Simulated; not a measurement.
What does the program print for the nuclei with this input?

The cell is a Materials Project structure (computed, not necessarily an observed phase), atoms as given.

```yaml
crystal:
  lattice:
    - [6.65531474, 0.0, 0.0]
    - [0.0, 6.77345949, 0.0]
    - [0.0, 0.0, 3.57654557]
  atoms:
    - { symbol: Lu, position: [0.81102409, 0.19357897, 0.5] }
    - { symbol: Lu, position: [0.18897591, 0.80642103, 0.5] }
    - { symbol: Lu, position: [0.31102409, 0.30642103, 0.5] }
    - { symbol: Lu, position: [0.68897591, 0.69357897, 0.5] }
    - { symbol: B, position: [0.59654666, 0.40730726, 0.0] }
    - { symbol: B, position: [0.40345334, 0.59269274, 0.0] }
    - { symbol: B, position: [0.09654666, 0.09269274, 0.0] }
    - { symbol: B, position: [0.90345334, 0.90730726, 0.0] }
    - { symbol: B, position: [0.84686333, 0.46764092, 0.0] }
    - { symbol: B, position: [0.15313667, 0.53235908, 0.0] }
    - { symbol: B, position: [0.34686333, 0.03235908, 0.0] }
    - { symbol: B, position: [0.65313667, 0.96764092, 0.0] }
    - { symbol: C, position: [0.54117642, 0.17842468, 0.0] }
    - { symbol: C, position: [0.45882358, 0.82157532, 0.0] }
    - { symbol: C, position: [0.04117642, 0.32157532, 0.0] }
    - { symbol: C, position: [0.95882358, 0.67842468, 0.0] }
kpoints:
  mp_grid: { grid: [5, 5, 8] }
scf:
  occupations: { method: fermi_dirac, width: 0.05 }
hamiltonian:
  xc: pbe
  pseudopotentials: { kind: paw, frozen_core: stored }
output:
  forces: true
  stress: true
  populations: true
  efg: { quadrupole_moments_barn: { Lu: 3.49, B: 0.04059 } }
```

```sh
dft run input.yaml --threads 1 --pin off --max-ram 3072MiB --backend cpu --events-out ev --progress --plain --runs-dir out
```

Of the output, the block on the nuclei alone is shown; the set-up, the SCF iterations, energies, forces and stress are cut. One atom of each set with nearly equal values is shown.

```
--- PAW observables at the nuclei: V_zz in 10²¹ V/m², potentials from the cell's mean, atoms counted from 1 ---
  atom   1  Lu V_zz =    -8.111377   η = 0.2229   by run symmetry: allowed   C_q = -684.5015 MHz
            electrostatic potential = -13871.245181 V   contact ρ = none
  atom   5  B  V_zz =    +1.199621   η = 0.2619   by run symmetry: allowed   C_q = +1.1774 MHz
            electrostatic potential = -332.644515 V   contact ρ = none
  atom   9  B  V_zz =    +0.938354   η = 0.4717   by run symmetry: allowed   C_q = +0.9210 MHz
            electrostatic potential = -332.468939 V   contact ρ = none
  atom  13  C  V_zz =    +0.912948   η = 0.3754   by run symmetry: allowed
            electrostatic potential = -422.627532 V   contact ρ = none
```

The run took 35 s of wall time (35 s of CPU time) and 0.75 GiB at its peak, on 1 thread of AMD EPYC 9R14 (Zen 4) (x86_64; 16 cores open to the job, memory cap 3.0 GiB, no GPU), a shared host with a load of 0.3 a core.

With no gap above 0.1 eV, as in a metal, the gradients converge slowly in k; expect changes of a tenth or more on a denser mesh. Without spin–orbit coupling the gradients at and beside Lu can be off by some per cent, at some sites by more.
